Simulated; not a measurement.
Runs of the program on WS2 (Tungstenite). The structure is hexagonal, space group P6_3/mmc (No. 194). Conventional cell: a = 3.180 Å, b = 3.180 Å, c = 12.500 Å, α = 90.00°, β = 90.00°, γ = 120.00°. W (site symmetry -6m2) has 6 S at 2.41 Å as nearest neighbours. S (site symmetry 3m) has 3 W at 2.41 Å as nearest neighbours.

```tsv
task	level	cutoff (eV)	basis error allowed	gap on the mesh (eV)	pressure (GPa)	largest force (eV/Å)
band structure	PBE	259	0.002 eV/atom	1.12	2.3	0.13
band structure	LDA	260	0.002 eV/atom	(c)	-5.6	(a)
single point	PBE	283	0.001 eV/atom	1.12	2.3	0.13
band structure	r2SCAN	259	0.002 eV/atom	(b)	0.3	0.11
band structure	PBEsol	259	0.002 eV/atom	1.08	-2.7	0.15
```

Alike in all rows: potentials or basis all-electron LAPW, scalar-relativistic; no spin polarisation; cell as given; k mesh 10 × 10 × 3; smearing fermi-dirac 0.05 eV.

Task: Estimate the missing entries.

Result: (a) 0.36; (b) 1.23; (c) 1.04.

Caveats: spin-orbit coupling is left out, which moves the levels of the heavy elements; this functional lacks dispersion, which binds the layers, so the pressure and a relaxed spacing across them are unreliable (some runs); an odd mesh through Γ misses points on the zone boundary, where band edges often lie (some runs).

A k mesh can miss the band edges, and the runs leave out spin-orbit coupling on W.

Not every run made on this cell is shown here.

Wall-clock times with 6 atoms in the input: PBE single point, 22 s; PBEsol band structure, 29 s; PBE band structure, 31 s; LDA band structure, 31 s; r2SCAN band structure, 33 s. They ran on 4 threads of Arm Neoverse V2 or Intel Xeon Platinum 8259CL (Skylake/Cascade Lake). This isn't a like-for-like benchmark. The hosts were shared, and the program was a development build.
